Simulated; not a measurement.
Relaxing HgO

All numbers below come from an electronic-structure code, DFT PBEsol, scalar-relativistic, plane waves, PAW. Settings: 420 eV cutoff, 12×12×8 k-mesh, Gaussian smearing of 0.10 eV, no spin polarisation.

What was changed: biaxial strain in the a-b plane, c and atoms relaxed: -2.0 %.

Spin–orbit coupling is left out, which can shift energies with elements as heavy as these.

Input:

```yaml
crystal:
  lattice:
    - [3.3120827006, 0.0, 0.0]
    - [0.0, 3.3120827006, 0.0]
    - [0.0, 0.0, 5.0066743513]
  atoms:
    - { symbol: Hg, position: [0.0, 0.0, 0.0] }
    - { symbol: Hg, position: [0.5, 0.5, 0.5] }
    - { symbol: O, position: [0.5, 0.5, 0.0] }
    - { symbol: O, position: [0.0, 0.0, 0.5] }
basis:
  ecutwfc: 420
kpoints:
  mp_grid: { grid: [12, 12, 8] }
hamiltonian:
  xc: pbesol
scf:
  occupations: { method: gaussian, width: 0.1 }
output:
  forces: true
  stress: true
  eigenvalues: true
relax:
  adjacent_minimum: "off"
  f_tol: 0.008
  max_steps: 40
  cell: { stress_tol: 0.05, fix: [a, b, gamma] }
```

F is the free energy. Steps run on the plane waves of an earlier cell, but the last one, and at times one on the way, on a freshly chosen basis, so a repeated geometry can differ a little in energy. The held parts of the cell keep their stress, so P needn't end at zero.

Steps:

```tsv
step	F − F(1) (eV)	largest force component (eV/Å)	V (Å³/atom)	P (GPa)
1	0.0000	0.000	13.731	4.68
2	-0.0081	0.000	13.956	2.55
3	-0.0079	0.000	14.020	2.00
4	-0.0079	0.000	14.026	1.95
5	-0.0124	0.000	14.026	2.08
6	-0.0121	0.000	14.051	1.87
7	-0.0125	0.000	14.051	1.87
```

Relaxed structure:

```cif
data_structure
_symmetry_space_group_name_H-M 'P 1'
_symmetry_Int_Tables_number 1
_cell_length_a 3.3121
_cell_length_b 3.3121
_cell_length_c 5.1236
_cell_angle_alpha 90.000
_cell_angle_beta 90.000
_cell_angle_gamma 90.000
_cell_volume 56.21
loop_
_atom_site_label
_atom_site_type_symbol
_atom_site_fract_x
_atom_site_fract_y
_atom_site_fract_z
_atom_site_occupancy
Hg1 Hg 0.00000 0.00000 0.00000 1
Hg2 Hg 0.50000 0.50000 0.50000 1
O1 O 0.50000 0.50000 0.00000 1
O2 O 0.00000 0.00000 0.50000 1
```

It takes space group I4/mmm (No. 139, tetragonal). Conventional cell: a = 3.312 Å, b = 3.312 Å, c = 5.124 Å, α = 90.00°, β = 90.00°, γ = 90.00°. Around Hg (site symmetry 4/mmm) lie 6 O at 2.34 to 2.56 Å. O (site symmetry 4/mmm) has 6 Hg at 2.34 to 2.56 Å as nearest neighbours.

The run converged. The run took about 50 core-seconds.